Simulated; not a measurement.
Crystal: MoS2.

```xyz
6
Lattice="3.1690 0.0000 0.0000 -1.5845 2.7444 0.0000 0.0000 0.0000 12.3240" Properties=species:S:1:pos:R:3 pbc="T T T"
Mo    1.5845    0.9148    9.2430
Mo    0.0000    1.8296    3.0810
S     1.5845    0.9148    4.6461
S     0.0000    1.8296   10.8081
S     1.5845    0.9148    1.5159
S     0.0000    1.8296    7.6779
```

| Quantity | Value |
| --- | --- |
| Program | unnamed code |
| Task | relaxation of cell and atoms |
| Functional | PBE |
| Potentials or basis | built-in PAW |
| Cutoff | 420 eV (not typed: the program's choice for these potentials) |
| k mesh | 10 × 10 × 3 |
| Occupations | fermi-dirac, width 0.05 eV |
| Spin | no spin polarisation |

At the start: volume 17.86 Å³/atom.

How do energy, volume and symmetry change on relaxing?

It ends after 14 steps and the volume is 21.63 Å³/atom (+21.1 %); space group P6_3/mmc (No. 194, to 0.05 Å).

Step by step:
```csv
step,energy change (eV),largest force (eV/Å),volume (Å³)
1,0.0000,0.0655,107.18
2,-0.0401,0.3156,116.01
3,-0.0785,0.0298,116.24
4,-0.0866,0.0235,118.26
5,-0.0905,0.0340,121.32
6,-0.0908,0.0017,122.10
7,-0.0908,0.0015,122.40
8,-0.0965,0.0013,122.40
9,-0.0982,0.0094,124.51
10,-0.0991,0.0277,127.56
11,-0.0993,0.0073,128.78
12,-0.0992,0.0017,129.59
13,-0.0991,0.0007,129.75
14,-0.1001,0.0007,129.75
```

Final structure:
```yaml
crystal:
  lattice:
    - [3.18492, 0.00000, 0.00000]
    - [-1.59246, 2.75822, 0.00000]
    - [0.00000, 0.00000, 14.77011]
  atoms:
    - { symbol: Mo, position: [0.66667, 0.33333, 0.75000] }
    - { symbol: Mo, position: [0.33333, 0.66667, 0.25000] }
    - { symbol: S, position: [0.66667, 0.33333, 0.35580] }
    - { symbol: S, position: [0.33333, 0.66667, 0.85580] }
    - { symbol: S, position: [0.66667, 0.33333, 0.14420] }
    - { symbol: S, position: [0.33333, 0.66667, 0.64420] }
```

Caveat: the volume moved by over 15 %; the plane-wave basis is chosen anew once the cell has moved, so the energies of steps on either side of that aren't comparable; this functional lacks dispersion, which binds the layers, so the pressure and a relaxed spacing across them are unreliable, and here the layers came unbound; the volume moved by +21 % from the deposited cell, more than functionals usually miss.

Timing: the PBE cell relaxation behind this (6 atoms in its input) took 76 s of wall time on 2 threads of Arm Neoverse N1, with a peak memory of 0.44 GiB. Launch command: `dft run input.yaml --threads 2 --pin off --max-ram 5120MiB --backend cpu --events-out ev --progress --plain --runs-dir out`. The host was shared, and the program was a development build.
